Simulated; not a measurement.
**Ba₃B₂O₆, one structure, two calculations**

Cell: a computed structure from the Materials Project (it need not be an observed phase), atoms as given.

Space group Pnnm (No. 58); a = 5.2746, b = 7.1544, c = 10.3044 Å.

| site | Wyckoff | site symmetry | x | y | z |
| --- | --- | --- | --- | --- | --- |
| Ba1 | 2a | ..2/m | 0.5000 | 0.5000 | 0.5000 |
| Ba2 | 4f | ..2 | 0.0000 | 0.5000 | 0.8108 |
| B | 4g | ..m | 0.5285 | 0.2657 | 0.0000 |
| O11 | 4g | ..m | 0.2720 | 0.3101 | 0.0000 |
| O12 | 8h | 1 | 0.1583 | 0.2655 | 0.3826 |

One atom of each set is listed.

First run. The numbers come from a DFT calculation (PBE, plane waves and PAW, scalar-relativistic, 420 eV cutoff, Γ-centred 4×3×3 k-points, Fermi–Dirac smearing 0.02 eV).

```json
{"site": "Ba1", "V_zz (10²¹ V/m²)": "26.1", "η": "0.83"}
{"site": "Ba2", "V_zz (10²¹ V/m²)": "7.98", "η": "0.81"}
{"site": "B", "V_zz (10²¹ V/m²)": "2.49", "η": "0.06"}
{"site": "O11", "V_zz (10²¹ V/m²)": "-5.32", "η": "0.90"}
{"site": "O12", "V_zz (10²¹ V/m²)": "-5.74", "η": "0.74"}
```

Second run. The same atoms and settings, except that the cutoff is 350 eV.

Problem. Given the first result, estimate the second.

Solution. 

| site | V_zz | η | change of V_zz |
| --- | --- | --- | --- |
| Ba1 | 26.0 | 0.83 | -0.02 |
| Ba2 | 7.97 | 0.81 | -0.01 |
| B | 2.48 | 0.05 | -0.01 |
| O11 | -5.24 | 0.90 | +0.08 |
| O12 | -5.65 | 0.73 | +0.09 |

The largest change of V_zz is on O12, from -5.74 to -5.65. In per cent, |V_zz| changes by 0 on Ba, -1 on B, -2 to -1 on O (all sites that start above 0.5).

Without spin–orbit coupling (the program notes it for Ba) the gradients can shift by some per cent, and by up to a factor of two, as the program warns.

Run times: of two timed runs behind this (inputs of 22 atoms), the shorter took 35 s of wall time and the longer 48 s, on one thread of Arm Neoverse V1. Launch command: `dft run input.yaml --threads 1 --pin off --max-ram 2560MiB --backend cpu --events-out ev --progress --plain --runs-dir out`. The hosts were shared, and the program was a development build.
